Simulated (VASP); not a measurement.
# FeNi (Tetrataenite) (P4/mmm) in VASP: a series of runs

Runs on FeNi (Tetrataenite). Level: PBE. Tasks: single point, relaxation of cell and atoms.

Everything below comes from runs of VASP 6.6.1. Logs are shortened: lines on timing, memory, paths and dates and some standing lists are left out, and cuts for length are marked.

### Step 1. The crystal as given

Symmetry: P4/mmm, No. 123, tetragonal system. The conventional cell has a = 2.533 Å, b = 2.533 Å, c = 3.582 Å, α = 90.00°, β = 90.00°, γ = 90.00°. Ni (site symmetry 4/mmm) has 8 Fe at 2.53 Å and 4 Ni at 2.53 Å as nearest neighbours. Fe (site symmetry 4/mmm) is surrounded by 8 Ni at 2.53 Å and 4 Fe at 2.53 Å.

### Step 2. Single point, PBE, collinear spin, ferromagnetic start

INCAR

```
SYSTEM = FeNi
PREC     = Accurate       ! precision mode
ENCUT    = 520            ! plane-wave cutoff, eV
EDIFF    = 1E-6           ! SCF threshold, eV
ISMEAR   = 0              ! smearing method
SIGMA    = 0.012          ! smearing width, eV
LREAL    = .False.        ! projectors in reciprocal space
LASPH    = .True.         ! aspherical terms in the spheres
NELM     = 150            ! most SCF steps
ALGO     = Fast           ! electronic algorithm
ISIF     = 2              ! what is computed and relaxed
LWAVE    = .False.        ! write WAVECAR
LCHARG   = .True.         ! write CHGCAR
ISPIN    = 2              ! spin polarisation
MAGMOM   = 1 3            ! initial moments
LORBIT   = 11             ! projections on sites
LMAXMIX  = 4              ! l up to which the mixer works
GGA      = PE             ! functional
LELF     = .True.         ! ELF
LVHAR    = .True.
```

KPOINTS

```
Automatic mesh
0
Gamma
  10 10 8
  0 0 0
```

POSCAR

```
FeNi
1.0
    2.5330000000      0.0000000000      0.0000000000
    0.0000000000      2.5330000000      0.0000000000
    0.0000000000      0.0000000000      3.5820000000
Ni Fe
1 1
Direct
    0.5000000000      0.5000000000      0.5000000000
    0.0000000000      0.0000000000      0.0000000000
```

Potentials or basis: VASP PAW PBE potentials, release 64 (Ni, Fe).

The run is started by

```sh
cat potpaw_PBE.64/Ni/POTCAR potpaw_PBE.64/Fe/POTCAR > POTCAR
mpirun -np 1 vasp_std > vasp.out
```

OUTCAR:

```text
SYSTEM = FeNi
   PREC = Accurate
   ENCUT = 520
   EDIFF = 1E-6
   ISMEAR = 0
   LREAL = .False.
   LASPH = .True.
   NELM = 150
   ISIF = 2
   ISPIN = 2
   LORBIT = 11
   GGA = PE

 ion  position               nearest neighbor table
   1  0.500  0.500  0.500-   2 2.53   2 2.53   2 2.53   2 2.53   2 2.53   2 2.53   2 2.53   2 2.53

   2  0.000  0.000  0.000-   1 2.53   1 2.53   1 2.53   1 2.53   1 2.53   1 2.53   1 2.53   1 2.53

  LATTYP: Found a simple tetragonal cell.
 ALAT       =     2.5330000000
 C/A-ratio  =     1.4141334386

  Lattice vectors:

 A1 = (   2.5330000000,   0.0000000000,   0.0000000000)
 A2 = (   0.0000000000,   2.5330000000,   0.0000000000)
 A3 = (   0.0000000000,   0.0000000000,   3.5820000000)

Analysis of symmetry for initial positions (statically):
=====================================================================
 Subroutine PRICEL returns:
 Original cell was already a primitive cell.

 Routine SETGRP: Setting up the symmetry group for a
 simple tetragonal supercell.

 Subroutine GETGRP returns: Found 16 space group operations
 (whereof 16 operations were pure point group operations)
 out of a pool of 16 trial point group operations.

The static configuration has the point symmetry D_4h.

Analysis of symmetry for dynamics (positions and initial velocities):
=====================================================================
 Subroutine PRICEL returns:
 Original cell was already a primitive cell.

 Routine SETGRP: Setting up the symmetry group for a
 simple tetragonal supercell.

 Subroutine GETGRP returns: Found 16 space group operations
 (whereof 16 operations were pure point group operations)
 out of a pool of 16 trial point group operations.

The dynamic configuration has the point symmetry D_4h.

Analysis of structural, dynamic, and magnetic symmetry:
=====================================================================
 Subroutine PRICEL returns:
 Original cell was already a primitive cell.

 Routine SETGRP: Setting up the symmetry group for a
 simple tetragonal supercell.

 Subroutine GETGRP returns: Found 16 space group operations
 (whereof 16 operations were pure point group operations)
 out of a pool of 16 trial point group operations.

The overall configuration has the point symmetry D_4h.

 Subroutine INISYM returns: Found 16 space group operations
 (whereof 16 operations are pure point group operations),
 and found     1 'primitive' translations

----------------------------------------------------------------------------------------

                                     Primitive cell

  volume of cell :      22.9824

  direct lattice vectors                    reciprocal lattice vectors
     2.533000000  0.000000000  0.000000000     0.394788788  0.000000000  0.000000000
     0.000000000  2.533000000  0.000000000     0.000000000  0.394788788  0.000000000
     0.000000000  0.000000000  3.582000000     0.000000000  0.000000000  0.279173646

  length of vectors
     2.533000000  2.533000000  3.582000000     0.394788788  0.394788788  0.279173646

  position of ions in fractional coordinates (direct lattice)
     0.500000000  0.500000000  0.500000000
     0.000000000  0.000000000  0.000000000

  ion indices of the primitive-cell ions
   primitive index   ion index
                 1           1
                 2           2

----------------------------------------------------------------------------------------

 KPOINTS: Automatic mesh

Automatic generation of k-mesh.
 Grid dimensions read from file:
 generate k-points for:   10   10    8

 Generating k-lattice:

  Cartesian coordinates                     Fractional coordinates (reciprocal lattice)
     0.039478879  0.000000000  0.000000000     0.100000000  0.000000000  0.000000000
     0.000000000  0.039478879  0.000000000     0.000000000  0.100000000  0.000000000
     0.000000000  0.000000000  0.034896706     0.000000000  0.000000000  0.125000000

  Length of vectors
     0.039478879  0.039478879  0.034896706

  Shift w.r.t. Gamma in fractional coordinates (k-lattice)
     0.000000000  0.000000000  0.000000000

 Subroutine IBZKPT returns following result:
 ===========================================

 Found    105 irreducible k-points:

 Following reciprocal coordinates:
            Coordinates               Weight
  0.000000  0.000000  0.000000      1.000000
  0.100000  0.000000  0.000000      4.000000
  0.200000  0.000000  0.000000      4.000000
  0.300000  0.000000  0.000000      4.000000
  0.400000  0.000000  0.000000      4.000000
  0.500000  0.000000  0.000000      2.000000
[... 16 lines left out ...]
  0.100000  0.000000  0.125000      8.000000
  0.200000  0.000000  0.125000      8.000000
 [... further k-points ...]
   k-points           NKPTS =    105   k-points in BZ     NKDIM =    105   number of bands    NBANDS=     15
   number of dos      NEDOS =    301   number of ions     NIONS =      2
   total plane-waves  NPLWV =  11200
[... 23 lines left out ...]
   IMIX   =      4    mixing-type and parameters
     AMIX     =   0.40;   BMIX     =  1.00
[... 10 lines left out ...]
   LRPA    =     F    only Hartree local field effects (RPA)
 spin polarized calculation
 RMM-DIIS sequential band-by-band and
 Gauss-broadening in eV      SIGMA  =   0.01
  energy-cutoff  :      520.00
  volume of cell :       22.98
 maximum number of plane-waves:       634
 NGX is ok and might be reduce to    20
   NGX =  9   NGY =  9   NGZ = 13

 number of electron      17.9999995 magnetization       3.2923205

 Free energy of the ion-electron system (eV)
  ---------------------------------------------------
  ext. energy  EPLUGINS =         0.00000000
  ---------------------------------------------------
  free energy    TOTEN  =       -13.84325934 eV

  energy without entropy =      -13.84319805  energy(sigma->0) =      -13.84322869

 E-fermi :   7.3885     XC(G=0): -12.9877

 val. band max:        7.3701406109   @ k =   0.1000   0.1000   0.1250
 cond. band min:       7.3892426508   @ k =   0.5000   0.2000   0.1250
 fundamental gap:      0.0191020399
 Fermi energy:         7.3885102571

 spin component 1

 k-point     1 :       0.0000    0.0000    0.0000
  band No.  band energies     occupation
      1      -1.3494      1.00000
      2       2.3584      1.00000
      3       3.0075      1.00000
      4       4.8134      1.00000
      5       4.8134      1.00000
      6       4.8307      1.00000
      7       5.7599      1.00000
      8       5.8812      1.00000
      9       6.6390      1.00000
     10       6.8588      1.00000
     11       6.8588      1.00000
     12       9.7487      0.00000
     13      16.4238      0.00000
     14      21.6816      0.00000
     15      21.6816      0.00000
[... 397 lines left out ...]
 k-point    24 :       0.2000    0.0000    0.1250
  band No.  band energies     occupation
      1      -0.1817      1.00000
      2       2.8761      1.00000
      3       3.4020      1.00000
      4       4.5293      1.00000
      5       5.0090      1.00000
      6       5.0181      1.00000
      7       5.4400      1.00000
      8       5.7346      1.00000
      9       5.8287      1.00000
     10       6.1383      1.00000
     11       6.7246      1.00000
     12      10.8767      0.00000
     13      16.4580      0.00000
     14      18.3252      0.00000
     15      23.4479      0.00000

 [... further k-points ...]

 spin component 2

 k-point     1 :       0.0000    0.0000    0.0000
  band No.  band energies     occupation
      1      -1.2717      1.00000
      2       3.5330      1.00000
      3       4.2136      1.00000
      4       6.0476      1.00000
      5       6.0476      1.00000
      6       6.5046      1.00000
      7       6.8964      1.00000
      8       7.7458      0.00000
      9       8.9831      0.00000
     10       8.9831      0.00000
     11       9.4024      0.00000
     12       9.8327      0.00000
     13      17.4286      0.00000
     14      21.8860      0.00000
     15      21.8860      0.00000
[... 397 lines left out ...]
 k-point    24 :       0.2000    0.0000    0.1250
  band No.  band energies     occupation
      1      -0.0928      1.00000
      2       4.0508      1.00000
      3       4.5549      1.00000
      4       5.6351      1.00000
      5       6.2178      1.00000
      6       6.6489      1.00000
      7       6.7106      1.00000
      8       6.9689      1.00000
      9       7.8631      0.00000
     10       8.7205      0.00000
     11       9.0457      0.00000
     12      11.7576      0.00000
     13      16.9824      0.00000
     14      19.0198      0.00000
     15      23.7376      0.00000

 [... further k-points ...]
[... 5 lines left out ...]
  --------------------------------------------------------------------------------------
  -------------------------------------------------------------------------------------
  Total       -0.4097206     -0.4097206     -0.3787327      0.0000000      0.0000000     -0.0000000
  in kB      -28.5629099    -28.5629099    -26.4026413      0.0000000      0.0000000     -0.0000000
  external PRESSURE =     -27.8428204 kB  Pullay stress =       0.0000000 kB

 VOLUME and BASIS-vectors are now :
 -----------------------------------------------------------------------------
  energy-cutoff  :      520.00
  volume of cell :       22.98
      direct lattice vectors                 reciprocal lattice vectors
     2.533000000  0.000000000  0.000000000     0.394788788  0.000000000  0.000000000
     0.000000000  2.533000000  0.000000000     0.000000000  0.394788788  0.000000000
     0.000000000  0.000000000  3.582000000     0.000000000  0.000000000  0.279173646

 POSITION                                       TOTAL-FORCE (eV/Angst)
 -----------------------------------------------------------------------------------
      1.26650      1.26650      1.79100         0.000000      0.000000      0.000000
      0.00000      0.00000      0.00000         0.000000      0.000000      0.000000
 -----------------------------------------------------------------------------------
    total drift:                               -0.000000      0.000000      0.000000

  FREE ENERGIE OF THE ION-ELECTRON SYSTEM (eV)
  ---------------------------------------------------
  free  energy   TOTEN  =       -13.8432593434 eV

  energy  without entropy=      -13.8431980458  energy(sigma->0) =      -13.84322869

 total charge

# of ion       s       p       d       tot
------------------------------------------
    1        0.506   0.514   8.305   9.325
    2        0.466   0.488   6.171   7.125
--------------------------------------------------
tot          0.972   1.003  14.475  16.450

 magnetization (x)

# of ion       s       p       d       tot
------------------------------------------
    1       -0.028  -0.066   0.725   0.630
    2        0.000  -0.023   2.701   2.679
--------------------------------------------------
tot         -0.028  -0.089   3.426   3.309
```

Run time: 40 s. Hardware: 1 thread of AMD EPYC 9R45 (Zen 5), shared host; peak memory 0.15 GiB.

Results:

| Property | Result |
| --- | --- |
| Free energy | -13.8433 eV |
| Pressure | -2.8 GPa |
| Band gap on the k mesh | none (metal or under the smearing width) |
| Net moment | 3.29 μB per cell |
| Site moments | Ni +0.63; Fe +2.68 μB |
| Valence electrons inside the program's atomic spheres | Ni 9.32; Fe 7.12 |

Levels at points of the mesh, in eV from the Fermi level:
Spin up:
```
           k point  band 9  band 10  band 11  band 12  band 13  band 14
(0.00, 0.00, 0.00)   -0.75    -0.53    -0.53     2.36     9.04    14.29
(0.50, 0.00, 0.00)   -1.54    -1.44     0.64     1.15    11.23    11.25
(0.50, 0.50, 0.00)   -0.53    -0.27     2.39     2.39     8.84     9.24
(0.00, 0.00, 0.50)   -1.63    -1.63    -1.23    -1.04    18.46    18.48
(0.50, 0.00, 0.50)   -0.70    -0.68    -0.33    -0.26     5.45     5.93
(0.50, 0.50, 0.50)   -0.75    -0.27     7.57     7.57     7.60     7.60
```
Spin down:
```tsv
k point	band 6	band 7	band 8	band 9	band 10	band 11
(0.00, 0.00, 0.00)	-0.88	-0.49	0.36	1.59	1.59	2.01
(0.50, 0.00, 0.00)	-1.20	-0.91	-0.76	0.80	1.16	1.45
(0.50, 0.50, 0.00)	0.64	1.34	1.34	1.69	2.32	2.44
(0.00, 0.00, 0.50)	-0.96	-0.96	-0.43	0.30	0.82	0.82
(0.50, 0.00, 0.50)	-0.55	-0.35	-0.19	0.51	1.41	1.55
(0.50, 0.50, 0.50)	-1.52	-0.76	0.33	1.20	2.33	8.11
```

### Step 3. Single point, PBE, collinear spin, ferromagnetic start

INCAR

```
ALGO     = Normal         # electronic algorithm
EDIFF    = 1E-6           # SCF threshold, eV
ENCUT    = 520            # plane-wave cutoff, eV
GGA      = PE             # functional
ISIF     = 2              # what is computed and relaxed
ISMEAR   = 0              # smearing method
ISPIN    = 2              # spin polarisation
LASPH    = True           # aspherical terms in the spheres
LCHARG   = True           # write CHGCAR
LELF     = True           # ELF
LMAXMIX  = 4              # l up to which the mixer works
LORBIT   = 11             # projections on sites
LREAL    = False          # projectors in reciprocal space
LVHAR    = True         
LWAVE    = False          # write WAVECAR
MAGMOM   = 1 3            # initial moments
NELM     = 150            # most SCF steps
PREC     = Accurate       # precision mode
SIGMA    = 0.011          # smearing width, eV
```

KPOINTS

```
k-points
0
Gamma
  10 10 8
```

POSCAR is that of step 2.

Potentials or basis: VASP PAW PBE potentials, release 64 (Ni, Fe).

The run is started by

```sh
cat potpaw_PBE.64/Ni/POTCAR potpaw_PBE.64/Fe/POTCAR > POTCAR
mpirun -np 1 vasp_std > vasp.out
```

Wall time 29 s (1 thread of Intel Xeon 6975P-C (Granite Rapids), shared host); peak memory 0.18 GiB.

Results (log left out):

```yaml
Free_energy: -13.8433 eV
Pressure: -2.6 GPa
Band_gap_on_the_k_mesh: none (metal or under the smearing width)
Net_moment: 3.29 μB per cell
Site_moments: Ni +0.63; Fe +2.68 μB
Valence_electrons_inside_the_program's_atomic_spheres: Ni 9.33; Fe 7.12
```

Stress tensor (GPa, compression positive):
```
-2.68  0.00  0.00
 0.00 -2.68  0.00
 0.00  0.00 -2.45
```

Levels at points of the mesh, in eV from the Fermi level:
Spin up:
| k point | band 8 | band 9 | band 10 | band 11 | band 12 | band 13 | band 14 | band 15 |
| --- | --- | --- | --- | --- | --- | --- | --- | --- |
| (0.00, 0.00, 0.00) | -1.51 | -0.75 | -0.53 | -0.53 | 2.36 | 9.03 | 14.29 | 14.29 |
| (0.50, 0.00, 0.00) | -1.76 | -1.54 | -1.44 | 0.64 | 1.15 | 11.23 | 11.25 | 12.17 |
| (0.50, 0.50, 0.00) | -0.53 | -0.53 | -0.26 | 2.38 | 2.38 | 8.83 | 9.24 | 13.83 |
| (0.00, 0.00, 0.50) | -1.78 | -1.63 | -1.63 | -1.23 | -1.04 | 18.46 | 18.46 | 18.81 |
| (0.50, 0.00, 0.50) | -0.77 | -0.70 | -0.68 | -0.33 | -0.26 | 5.45 | 5.93 | 21.11 |
| (0.50, 0.50, 0.50) | -1.62 | -0.75 | -0.26 | 7.57 | 7.57 | 7.60 | 7.60 | 9.56 |
Spin down:
```tsv
k point	band 5	band 6	band 7	band 8	band 9	band 10	band 11	band 12
(0.00, 0.00, 0.00)	-1.34	-0.88	-0.49	0.36	1.59	1.59	2.01	2.44
(0.50, 0.00, 0.00)	-1.43	-1.20	-0.91	-0.76	0.80	1.16	1.45	3.37
(0.50, 0.50, 0.00)	0.33	0.64	1.34	1.34	1.69	2.32	2.44	2.44
(0.00, 0.00, 0.50)	-1.33	-0.96	-0.96	-0.43	0.30	0.82	0.82	1.94
(0.50, 0.00, 0.50)	-1.26	-0.55	-0.35	-0.19	0.51	1.41	1.55	1.79
(0.50, 0.50, 0.50)	-1.52	-1.52	-0.76	0.33	1.20	2.33	8.11	8.11
```

### Step 4. Relaxation of cell and atoms, PBE, collinear spin, ferromagnetic start

INCAR

```
SYSTEM = FeNi
PREC = Accurate
ENCUT = 600
EDIFF = 1E-6
ISMEAR = -1
SIGMA = 0.05
LREAL = .FALSE.
LASPH = .TRUE.
NELM = 150
ALGO = Fast
ISIF = 3
LWAVE = .FALSE.
LCHARG = .FALSE.
ISPIN = 2
MAGMOM = 1 3
LORBIT = 11
LMAXMIX = 4
GGA = PE
IBRION = 2
NSW = 60
EDIFFG = -0.02
```

KPOINTS

```
Automatic mesh
0
G
  10 10 8
  0 0 0
```

POSCAR is that of step 3.

The run is started by

```sh
cat potpaw_PBE.64/Ni/POTCAR potpaw_PBE.64/Fe/POTCAR > POTCAR
mpirun -np 1 vasp_std > vasp.out
```

Run time: 74 s. Hardware: 1 thread of Intel Xeon 6975P-C (Granite Rapids), shared host; peak memory 0.21 GiB.

The run converged. Its results:

| Item | Value |
| --- | --- |
| Free energy | -13.8497 eV |
| Relaxed volume | 11.32 Å³/atom |
| Relaxed cell | a = 2.520 Å, b = 2.520 Å, c = 3.565 Å, α = 90.00°, β = 90.00°, γ = 90.00° |
| Space group after relaxing (to 0.05 Å) | P4/mmm (No. 123) |
| Energy gained by relaxing | 1.4 meV/atom |
| Ionic steps | 3 |
| Pressure after relaxing | 0.1 GPa |
| Band gap on the k mesh | none (metal or under the smearing width) |
| Net moment | 3.29 μB per cell |
| Site moments | Ni +0.64; Fe +2.67 μB |
| Valence electrons inside the program's atomic spheres | Ni 9.35; Fe 7.16 |

Step by step:
| step | energy change (eV) | largest force (eV/Å) | pressure (GPa) | volume (Å³) |
| --- | --- | --- | --- | --- |
| 1 | 0.0000 | 0.0000 | -2.64 | 22.98 |
| 2 | -0.0007 | 0.0000 | 2.49 | 22.36 |
| 3 | -0.0029 | 0.0000 | 0.08 | 22.64 |

Final structure:
```
Ni Fe
1.0
     2.52034    0.00000    0.00000
     0.00000    2.52034    0.00000
     0.00000    0.00000    3.56456
Ni Fe
1 1
Direct
  0.50000 0.50000 0.50000
  0.00000 0.00000 0.00000
```

Levels at points of the mesh, in eV from the Fermi level:
Spin up:
```tsv
k point	band 8	band 9	band 10	band 11	band 12	band 13	band 14	band 15
(0.00, 0.00, 0.00)	-1.48	-0.71	-0.49	-0.49	2.40	9.20	14.46	14.46
(0.50, 0.00, 0.00)	-1.76	-1.50	-1.44	0.69	1.24	11.38	11.40	12.34
(0.50, 0.50, 0.00)	-0.49	-0.49	-0.19	2.43	2.43	9.00	9.40	13.98
(0.00, 0.00, 0.50)	-1.74	-1.63	-1.63	-1.17	-1.03	18.68	18.68	19.04
(0.50, 0.00, 0.50)	-0.74	-0.64	-0.64	-0.33	-0.25	5.58	6.08	21.26
(0.50, 0.50, 0.50)	-1.62	-0.72	-0.19	7.68	7.68	7.72	7.72	9.69
```
Spin down:
```tsv
k point	band 6	band 7	band 8	band 9	band 10	band 11
(0.00, 0.00, 0.00)	-0.89	-0.48	0.37	1.64	1.64	2.06
(0.50, 0.00, 0.00)	-1.20	-0.93	-0.75	0.82	1.19	1.51
(0.50, 0.50, 0.00)	0.67	1.39	1.39	1.73	2.38	2.49
(0.00, 0.00, 0.50)	-0.96	-0.96	-0.42	0.30	0.85	0.85
(0.50, 0.00, 0.50)	-0.55	-0.34	-0.17	0.54	1.45	1.60
(0.50, 0.50, 0.50)	-1.54	-0.76	0.36	1.22	2.38	8.24
```

### Step 5. The reference run

An earlier run on the cell as given: functional PBE; potentials or basis VASP PAW PBE potentials, release 64 (Ni, Fe); cutoff 520 eV; k mesh 10 × 10 × 8; occupations fermi-dirac, width 0.05 eV; collinear spin, ferromagnetic start; starting moments [1.0, 3.0] μB.

- Pressure: -2.6 GPa
- Band gap on the k mesh: none (metal or under the smearing width)
- Net moment: 3.31 μB per cell
- Site moments: Ni +0.64; Fe +2.69 μB
- Valence electrons inside the program's atomic spheres: Ni 9.32; Fe 7.12

### Step 6. The runs side by side

| task | cell | cutoff (eV) | smearing | gap on the mesh (eV) | pressure (GPa) | moment (μB) |
| --- | --- | --- | --- | --- | --- | --- |
| single point | as given | 520 | gaussian 0.012 eV | none | -2.8 | 3.29 |
| single point | as given | 520 | gaussian 0.011 eV | none | -2.6 | 3.29 |
| relaxation of cell and atoms | relaxed | 600 | fermi-dirac 0.05 eV | none | 0.1 | 3.29 |
| single point | as given | 520 | fermi-dirac 0.05 eV | none | -2.6 | 3.31 |

Alike in all rows: level PBE; potentials or basis VASP PAW PBE potentials, release 64 (Ni, Fe); spin collinear, ferromagnetic start; k mesh 10 × 10 × 8.

Every run on the cell as given and a fine mesh finds a metal.

Total energies depend on the potentials used, so only differences within one code and one set of settings carry meaning.
